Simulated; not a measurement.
**Energy ranking of Zr3AlN structures**

Computed with DFT PBE, scalar-relativistic, plane waves, PAW. All cells share a 420 eV cutoff and Γ-centred k meshes spaced at most about 0.3 Å⁻¹ (about 0.25 or finer for metals, 2π included). No spin polarisation.

Energies over the elements count from the elements' standard structures at the same level (N₂ as a molecule), with no fitted energy shifts.

These are static total energies at zero pressure. The comparison covers the computed candidates alone.

Invented guesses and database cells were relaxed alike, and ends that match in structure were merged. ΔE counts from the first row. Coordination counts Al or Zr atoms around N (for each partner element, those within 1.25 times its shortest distance or 1.15 times the sum of covalent radii, where it is the nearest in units of that sum or under 1.3; a plus sign parts groups by distance over the sum of covalent radii). The ends were matched against large subsets of the Crystallography Open Database and the Materials Project, so a missing match doesn't prove that a structure is unreported.

```csv
#,reached from,type and space group,atoms,Å³/atom,coordination,ΔE (meV/atom),gap on mesh (eV),in databases
1,a Materials Project cell,Cmcm (No. 63),10,17.6,N 6,0,0.00,Materials Project
2,random cell,"antiperovskite, Pm-3m (No. 221)",5,17.8,N 6,112,0.00,no match
3,random cell,P6/mmm (No. 191),5,18.8,N 2+6,1103,0.00,no match
4,random cell,P4/mmm (No. 123),5,20.6,N 2,1640,0.00,no match
5,random cell,P-6m2 (No. 187),5,22.0,N 6,2043,0.00,no match
```

The lowest: Space group Cmcm (No. 63), orthorhombic, a = 3.372 Å, b = 11.562 Å, c = 9.010 Å. Around Zr on a site of symmetry m2m lie 2 N at 2.31 Å, 2 Al at 2.89 Å and 10 Zr at 3.20–3.37 Å; Zr on a site of symmetry m is surrounded by 2 N at 2.26 Å, 3 Al at 2.91–2.98 Å, 9 Zr at 3.02–3.40 Å and 1 Zr at 3.74 Å; Al is surrounded by 8 Zr at 2.89–2.98 Å; N is surrounded by 6 Zr at 2.26–2.31 Å. Its energy over the elements is −0.99 eV/atom. A negative formation energy is needed for stability but isn't enough: competing phases decide. Materials Project cells can be hypothetical, and an observed structure of this formula, if there is one, may be missing.

```cif
data_structure
_symmetry_space_group_name_H-M 'P 1'
_symmetry_Int_Tables_number 1
_cell_length_a 6.0219
_cell_length_b 6.0219
_cell_length_c 9.0100
_cell_angle_alpha 90.000
_cell_angle_beta 90.000
_cell_angle_gamma 147.481
_cell_volume 175.64
loop_
_atom_site_label
_atom_site_type_symbol
_atom_site_fract_x
_atom_site_fract_y
_atom_site_fract_z
_atom_site_occupancy
Zr1 Zr 0.95543 0.04457 0.25000 1
Zr2 Zr 0.04457 0.95543 0.75000 1
Zr3 Zr 0.62655 0.37345 0.04230 1
Zr4 Zr 0.37345 0.62655 0.95770 1
Zr5 Zr 0.37345 0.62655 0.54230 1
Zr6 Zr 0.62655 0.37345 0.45770 1
Al1 Al 0.74731 0.25269 0.75000 1
Al2 Al 0.25269 0.74731 0.25000 1
N1 N 0.00000 0.00000 0.00000 1
N2 N 0.00000 0.00000 0.50000 1
```

The second: Space group Pm-3m (No. 221), cubic, a = 4.463 Å. Around Zr lie 2 N at 2.23 Å, 4 Al at 3.16 Å and 8 Zr at 3.16 Å; Al has 12 Zr at 3.16 Å; around N lie 6 Zr at 2.23 Å. Counting Al or Zr atoms around N, the first and the second both have N 6. Shaken at random and relaxed again, row 1 came back. Cells without such a test can be saddle points.

```cif
data_structure
_symmetry_space_group_name_H-M 'Pm-3m'
_symmetry_Int_Tables_number 221
_cell_length_a 4.4632
_cell_length_b 4.4632
_cell_length_c 4.4632
_cell_angle_alpha 90.000
_cell_angle_beta 90.000
_cell_angle_gamma 90.000
_cell_volume 88.91
loop_
_atom_site_label
_atom_site_type_symbol
_atom_site_symmetry_multiplicity
_atom_site_Wyckoff_symbol
_atom_site_fract_x
_atom_site_fract_y
_atom_site_fract_z
_atom_site_occupancy
Zr1 Zr 3 d 0.00000 0.50000 0.00000 1
Al1 Al 1 b 0.50000 0.50000 0.50000 1
N1 N 1 a 0.00000 0.00000 0.00000 1
```

Some types were kept out of the candidates beforehand, so the set may lack a known form.
